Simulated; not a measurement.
# Does relaxation matter for the field gradients of ThF₄?

Start: a COD entry, atoms as given.

```yaml
crystal:
  lattice:
    - [6.52450, -5.56000, 0.00000]
    - [6.52450, 5.56000, 0.00000]
    - [-5.05581, 0.00000, 6.88013]
  atoms:
    - { symbol: Th, position: [0.21310, 0.78690, 0.25000] }
    - { symbol: Th, position: [0.78690, 0.21310, 0.75000] }
    - { symbol: Th, position: [0.77590, 0.63230, 0.33090] }
    - { symbol: Th, position: [0.36770, 0.22410, 0.16910] }
    - { symbol: Th, position: [0.22410, 0.36770, 0.66910] }
    - { symbol: Th, position: [0.63230, 0.77590, 0.83090] }
    - { symbol: F, position: [0.50000, 0.00000, 0.00000] }
    - { symbol: F, position: [0.00000, 0.50000, 0.50000] }
    - { symbol: F, position: [0.28140, 0.97340, 0.15790] }
    - { symbol: F, position: [0.02660, 0.71860, 0.34210] }
    - { symbol: F, position: [0.71860, 0.02660, 0.84210] }
    - { symbol: F, position: [0.97340, 0.28140, 0.65790] }
    - { symbol: F, position: [0.93170, 0.82810, 0.04420] }
    - { symbol: F, position: [0.17190, 0.06830, 0.45580] }
    - { symbol: F, position: [0.06830, 0.17190, 0.95580] }
    - { symbol: F, position: [0.82810, 0.93170, 0.54420] }
    - { symbol: F, position: [0.60040, 0.39960, 0.25000] }
    - { symbol: F, position: [0.39960, 0.60040, 0.75000] }
    - { symbol: F, position: [0.49760, 0.73680, 0.28000] }
    - { symbol: F, position: [0.26320, 0.50240, 0.22000] }
    - { symbol: F, position: [0.50240, 0.26320, 0.72000] }
    - { symbol: F, position: [0.73680, 0.49760, 0.78000] }
    - { symbol: F, position: [0.18580, 0.59620, 0.93340] }
    - { symbol: F, position: [0.40380, 0.81420, 0.56660] }
    - { symbol: F, position: [0.81420, 0.40380, 0.06660] }
    - { symbol: F, position: [0.59620, 0.18580, 0.43340] }
    - { symbol: F, position: [0.68250, 0.73830, 0.10180] }
    - { symbol: F, position: [0.26170, 0.31750, 0.39820] }
    - { symbol: F, position: [0.31750, 0.26170, 0.89820] }
    - { symbol: F, position: [0.73830, 0.68250, 0.60180] }
```

Sites (sets of like atoms) are named by element and the number of their first atom in this list.

The numbers come from a DFT calculation (PBE, plane waves and PAW, scalar-relativistic, 420 eV cutoff, Γ-centred 3×3×4 k-points, Fermi–Dirac smearing 0.02 eV).

The largest force at the start is 0.16 eV/Å. Relaxing the ions at fixed cell moves them by 0.056 Å at most (atom 10, F) and 0.030 Å rms. End positions:

```
CELL_PARAMETERS angstrom
6.52450 -5.56000 0.00000
6.52450 5.56000 0.00000
-5.05581 0.00000 6.88013
ATOMIC_POSITIONS crystal
Th 0.21394 0.78606 0.25000
Th 0.78606 0.21394 0.75000
Th 0.77702 0.63345 0.33246
Th 0.36655 0.22298 0.16754
Th 0.22298 0.36655 0.66754
Th 0.63345 0.77702 0.83246
F 0.50000 0.00000 0.00000
F 0.00000 0.50000 0.50000
F 0.27613 0.97032 0.15025
F 0.02968 0.72387 0.34975
F 0.72387 0.02968 0.84975
F 0.97032 0.27613 0.65025
F 0.93444 0.82609 0.04409
F 0.17391 0.06556 0.45591
F 0.06556 0.17391 0.95591
F 0.82609 0.93444 0.54409
F 0.60345 0.39655 0.25000
F 0.39655 0.60345 0.75000
F 0.49815 0.73813 0.28120
F 0.26187 0.50185 0.21880
F 0.50185 0.26187 0.71880
F 0.73813 0.49815 0.78120
F 0.18500 0.59632 0.92992
F 0.40368 0.81500 0.57008
F 0.81500 0.40368 0.07008
F 0.59632 0.18500 0.42992
F 0.68264 0.74207 0.10550
F 0.25793 0.31736 0.39450
F 0.31736 0.25793 0.89450
F 0.74207 0.68264 0.60550
```

| site | atom | moved (Å) | first shell before | first shell after | V_zz before (10²¹ V/m²) | η before |
| --- | --- | --- | --- | --- | --- | --- |
| Th1 | 1 | 0.009 | 8 F at 2.32–2.37 Å | 8 F at 2.32–2.38 Å | 34.9 | 0.14 |
| Th3 | 3 | 0.013 | 8 F at 2.29–2.35 Å | 8 F at 2.29–2.36 Å | 35.1 | 0.58 |
| F7 | 7 | 0.000 | 2 Th at 2.31 Å, angle 180° | 2 Th at 2.31 Å, angle 180° | 5.23 | 0.50 |
| F9 | 9 | 0.056 | 2 Th at 2.32–2.33 Å, angle 161° | 2 Th at 2.32–2.34 Å, angle 159° | 5.56 | 0.26 |
| F13 | 13 | 0.027 | 2 Th at 2.35 Å, angle 160° | 2 Th at 2.33–2.36 Å, angle 161° | 5.66 | 0.26 |
| F17 | 17 | 0.034 | 2 Th at 2.34 Å, angle 164° | 2 Th at 2.36 Å, angle 163° | 5.66 | 0.06 |
| F19 | 19 | 0.011 | 2 Th at 2.32–2.33 Å, angle 166° | 2 Th at 2.32–2.33 Å, angle 165° | 6.06 | 0.40 |
| F23 | 23 | 0.028 | 2 Th at 2.35–2.37 Å, angle 163° | 2 Th at 2.34–2.38 Å, angle 162° | 5.82 | 0.15 |
| F27 | 27 | 0.033 | 2 Th at 2.29–2.32 Å, angle 163° | 2 Th at 2.29–2.33 Å, angle 162° | 5.72 | 0.36 |

Q: How do the gradients change?

A: 

```json
{"site": "Th1", "atom": "1", "V_zz after": "37.0", "η after": "0.20", "change of V_zz": "+2.05"}
{"site": "Th3", "atom": "3", "V_zz after": "35.3", "η after": "0.37", "change of V_zz": "+0.18"}
{"site": "F7", "atom": "7", "V_zz after": "5.31", "η after": "0.47", "change of V_zz": "+0.08"}
{"site": "F9", "atom": "9", "V_zz after": "5.59", "η after": "0.27", "change of V_zz": "+0.03"}
{"site": "F13", "atom": "13", "V_zz after": "5.68", "η after": "0.25", "change of V_zz": "+0.02"}
{"site": "F17", "atom": "17", "V_zz after": "5.72", "η after": "0.08", "change of V_zz": "+0.06"}
{"site": "F19", "atom": "19", "V_zz after": "5.92", "η after": "0.41", "change of V_zz": "-0.14"}
{"site": "F23", "atom": "23", "V_zz after": "5.79", "η after": "0.16", "change of V_zz": "-0.03"}
{"site": "F27", "atom": "27", "V_zz after": "5.66", "η after": "0.37", "change of V_zz": "-0.06"}
```

The largest change of V_zz is on Th1, from 34.9 to 37.0. The whole tensor moves most on Th3, by 3.70 along its most changed direction. In per cent, |V_zz| changes by +1 to +6 on Th, -2 to +2 on F (all sites that start above 0.5). Where |V_zz| stays above 0.1, η moves most on Th3, from 0.58 to 0.37.

Spin–orbit coupling is left out, which shifts gradients on Th by tens of per cent.

Run times: of two timed runs behind this (inputs of 30 atoms), the shorter needed 55 s of wall time and the longer 2.3 min, on one thread of Intel Xeon 6975P-C (Granite Rapids). Launch command: `dft run input.yaml --threads 1 --pin off --max-ram 3072MiB --backend cpu --events-out ev --progress --plain --runs-dir out`. The hosts were shared with other jobs. The program was a development build.
